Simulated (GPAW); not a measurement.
A run of GPAW 26.7.0:

The input run.py:

```python
from ase import Atoms
from ase.eos import EquationOfState
from ase.io import Trajectory
from ase.units import GPa
from ase.parallel import parprint
from gpaw import GPAW, PW

atoms = Atoms(['W', 'B', 'B'],
              cell=[[3.02, 0.0, 0.0],
                    [-1.51, 2.6153967194, 0.0],
                    [0.0, 0.0, 3.05]],
              scaled_positions=[[0.0, 0.0, 0.0],
                                [0.6666666667, 0.3333333333, 0.5],
                                [0.3333333333, 0.6666666667, 0.5]],
              pbc=True)

traj = Trajectory('eos.traj', 'w')
volumes, energies = [], []
for x in [0.94, 0.96, 0.98, 1.0, 1.02, 1.04, 1.06]:
    a = atoms.copy()
    a.set_cell(atoms.cell * x**(1 / 3), scale_atoms=True)
    calc = GPAW(mode=PW(800),
                xc='MGGA_X_R2SCAN+MGGA_C_R2SCAN',
                kpts={'size': (8, 8, 7), 'gamma': True},
                occupations={'name': 'fermi-dirac', 'width': 0.05},
                nbands=21,
                convergence={'density': 1e-05, 'energy': 1e-05},
                maxiter=150,
                txt=f'eos-{x:.2f}.txt')
    a.calc = calc
    energies.append(a.get_potential_energy(force_consistent=True))
    volumes.append(a.get_volume())
    p = -a.get_stress()[:3].mean() / GPa
    calc.write(f'eos-{x:.2f}.gpw')
    traj.write(a)
    parprint(f'{x:.2f} {volumes[-1]:10.4f} A^3 {energies[-1]:14.6f} eV {p:9.3f} GPa', flush=True)

v0, e0, B = EquationOfState(volumes, energies, eos='birchmurnaghan').fit()
parprint(f'V0 = {v0:.4f} A^3, E0 = {e0:.6f} eV, B0 = {B / GPa:.2f} GPa')
```

Potentials or basis: GPAW PAW data sets (gpaw-data 1.2.1), pw.

Launch:

```bash
$ OMP_NUM_THREADS=1 mpirun -n 4 gpaw python run.py
```

Hardware: 4 MPI ranks on Arm Neoverse V2, on a shared host.

**Question.** How long does it take, and how much memory?

**Answer.** It took 80 s on 4 MPI ranks on Arm Neoverse V2 (shared host), peak memory 0.66 GiB a rank. Counts: scf iterations 70, plane waves 1177, bands 21, k points 40.
